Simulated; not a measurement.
**KB₆H₆: field gradients at two levels of theory**

Cell: a computed structure from the Materials Project (it need not be an observed phase).

Space group Fm-3 (No. 202); a = 10.5376 Å.

| site | Wyckoff | site symmetry | x | y | z |
| --- | --- | --- | --- | --- | --- |
| K | 8c | 23. | 0.7500 | 0.2500 | 0.7500 |
| B | 48h | m.. | 0.4162 | 0.8634 | 0.5000 |
| H | 48h | m.. | 0.6416 | 0.7655 | 0.5000 |

One atom of each set is listed; the run and its k-mesh use a cell of 26 atoms with edges of 7.45, 7.45, 7.45 Å.

First run. Computed with an electronic-structure code: DFT, PBE, plane waves and PAW, scalar-relativistic, 420 eV cutoff, Γ-centred 6×6×6 k-points, Fermi–Dirac smearing 0.05 eV.

```json
{"site": "B", "V_zz (10²¹ V/m²)": "-0.75", "η": "0.10"}
{"site": "H", "V_zz (10²¹ V/m²)": "1.97", "η": "0.06"}
```

Second run. The same atoms and settings, except that the functional is r2SCAN and the cutoff is 500 eV.

Q: Given the first result, estimate the second.

A: 

```json
{"site": "B", "V_zz": "-0.74", "η": "0.10", "change of V_zz": "+0.01"}
{"site": "H", "V_zz": "1.96", "η": "0.06", "change of V_zz": "-0.01"}
```

No V_zz moves by more than 0.02. In per cent, |V_zz| changes by -2 on B, -1 on H (all sites that start above 0.5). Sites without a gradient aren't listed.

Of two timed runs behind this (inputs of 26 atoms), the shorter took 32 s of wall time and the longer 63 s, on one thread of Arm Neoverse V1. Launch command: `dft run input.yaml --threads 1 --pin off --max-ram 2560MiB --backend cpu --events-out ev --progress --plain --runs-dir out`. The hosts were shared, so the times are rough. The program was a development build.
